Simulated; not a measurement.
BAsPbO5 — ⁷⁵As nuclear quadrupole resonance

Cell: a Materials Project structure (computed, not necessarily an observed phase).

Space group P3_1 (No. 144); a = 7.2658, c = 7.0125 Å, γ = 120.00°.

| site | Wyckoff | site symmetry | x | y | z |
| --- | --- | --- | --- | --- | --- |
| B | 3a | 1 | 0.1056 | 0.0934 | 0.5664 |
| As | 3a | 1 | 0.0018 | 0.4051 | 0.7112 |
| Pb | 3a | 1 | 0.3960 | 0.9984 | 0.8776 |
| O10 | 3a | 1 | 0.9936 | 0.0430 | 0.0915 |
| O13 | 3a | 1 | 0.1566 | 0.5911 | 0.8736 |
| O16 | 3a | 1 | 0.8177 | 0.6645 | 0.1913 |
| O19 | 3a | 1 | 0.5393 | 0.3983 | 0.8895 |
| O22 | 3a | 1 | 0.6821 | 0.8164 | 0.8893 |

One atom of each set is listed.

The numbers come from a DFT calculation (r2SCAN, plane waves and PAW, scalar-relativistic, 500 eV cutoff, Γ-centred 4×4×3 k-points, Fermi–Dirac smearing 0.02 eV).

⁷⁵As: I = 3/2, Q = 311.0 mb (year-2017 value). Static lattice, zero field.

Question: At which frequencies do the ⁷⁵As NQR lines lie?

Answer: For I = 3/2 there is one line, ν = (|C_Q|/2)(1 + η²/3)^½.

```
site  atoms  V_zz (10²¹ V/m²)  C_Q (MHz)     η  line frequencies (MHz)
  As      3             11.67       87.7  0.86                    49.0
```

At this cell the r2SCAN pressure is -6 GPa, so with r2SCAN the cell would shrink if it were relaxed. The entry's cell may itself be off. The largest force is 1.1 eV/Å, so the atoms aren't at the calculated equilibrium and relaxing them would move these values.

The run took 2.7 min of wall time (2.7 min of CPU time) and 1.2 GiB at its peak, on 1 thread of Arm Neoverse V1 (aarch64; 8 cores open to the job, memory cap 2.5 GiB, no GPU), a shared host with a load of 0.6 a core.
